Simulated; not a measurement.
Structure relaxation of Bi₂Pt

Level of theory: DFT PBE, scalar-relativistic, plane waves, PAW. Cutoff 420 eV, Γ-centred k mesh, Gaussian smearing, no spin polarisation in the final step.

A relaxed cell is given with its space group left out.

```
Bi Pt
1.0
     6.86701    0.00000    0.00000
     0.00000    6.92462    0.00000
     0.00000    0.00000   13.64513
Bi Pt
16 8
Cartesian
  2.5644 3.7314 2.5327
  4.4027 5.5881 0.8749
  0.9691 5.5881 5.9477
  5.9980 6.6556 11.1124
  2.4644 2.1258 5.9477
  5.9980 3.7314 4.2898
  4.3026 3.1932 11.1124
  4.3026 0.2691 4.2898
  2.5644 6.6556 9.3553
  0.8691 0.2691 2.5327
  5.8979 2.1258 0.8749
  0.8691 3.1932 9.3553
  0.9691 4.7988 12.7703
  5.8979 1.3365 7.6974
  2.4644 1.3365 12.7703
  4.4027 4.7988 7.6974
  3.4584 4.6120 5.0566
  3.4584 5.7749 11.8791
  3.4087 2.3126 8.5886
  0.0248 5.7749 8.5886
  0.0248 4.6120 1.7660
  6.8422 2.3126 11.8791
  3.4087 1.1497 1.7660
  6.8422 1.1497 5.0566
```

Energies over the elements count from the elements' standard structures at the same level, with no empirical corrections.

(1) What space group does it have?

(2) How far does it lie from the elements in energy?

(3) Is it a metal?

Answers

(1) Pbca (No. 61). Conventional cell: a = 6.867 Å, b = 6.925 Å, c = 13.645 Å. Bi on Wyckoff site c (8 atoms of the primitive cell) has 3 Pt at 2.80–2.82 Å and 1 Bi at 3.09 Å; Bi on Wyckoff site c (8 atoms of the primitive cell) is coordinated by 3 Pt at 2.81–2.82 Å and 1 Bi at 3.09 Å; around Pt lie 6 Bi at 2.80–2.82 Å.

(2) -0.24 eV/atom.

(3) Yes, bands cross the Fermi level on the 6×6×4 mesh.

The final run used a 6×6×4 mesh on its 24-atom cell and 0.10 eV smearing. The k mesh leaves about 4 meV/atom of noise in metals. Spin–orbit coupling is left out.

Cost: 2 runs of about 65 core-minutes in all, on Arm Neoverse V1 (shared hosts).